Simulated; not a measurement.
**Where the states of BN lie**

```
B N
1.0
     2.53600    0.00000    0.00000
    -1.26800    2.19624    0.00000
     0.00000    0.00000    4.19900
B N
2 2
Direct
  0.66667 0.33333 0.00000
  0.33333 0.66667 0.50000
  0.66667 0.33333 0.37500
  0.33333 0.66667 0.87500
```

The cell comes from COD entry 9011660, which wasn't checked; take it as a given geometry. Its inner coordinates are ideal values, not refined ones.

Computed with DFT, PBE, all-electron LAPW, scalar-relativistic.

Settings: a Γ-centred 11×11×6 k mesh, Fermi–Dirac smearing of 0.02 eV, basis error target 1 meV/atom, no spin polarisation.

States per eV and cell, averaged over 0.4 eV, from -5.7 to 0.1 eV, with energies (bin centres) from the valence-band top; empty bins are left out. The partial columns, the largest 3 alone, are projections on Löwdin-orthogonalised atomic shells (those that the program's projection atoms carry: the occupied ones and, for some elements, an empty d or f shell; other empty shells have no column), summed over atoms of an element. Weights on diffuse s and p shells depend on that basis and aren't pure angular character.

```csv
E (eV),total,N 2p,B 2p,B 2s
-5.6,1.33,0.86,0.33,0.09
-5.2,1.35,0.88,0.35,0.08
-4.8,1.45,0.96,0.38,0.07
-4.4,1.65,1.11,0.43,0.07
-4.0,1.69,1.15,0.44,0.06
-3.6,1.84,1.28,0.47,0.06
-3.2,2.43,1.72,0.62,0.05
-2.8,1.91,1.39,0.47,0.03
-2.4,1.53,1.14,0.35,0.02
-2.0,1.08,0.83,0.23,0.01
-1.6,0.80,0.63,0.15,0.01
-1.2,0.60,0.48,0.10,0.00
-0.8,0.39,0.33,0.06,0.00
-0.4,0.19,0.17,0.02,0.00
0.0,0.03,0.02,0.00,0.00
```

(1) Which of the resolved shells contributes most in the top eV of the valence band?

Answers

(1) N 2p, with 85 % of all states there; B 2p follows with 14 %.

Timing: the run behind this (4 atoms in its input) took 31 s of wall time on one thread (processor not recorded). The program was a development build.
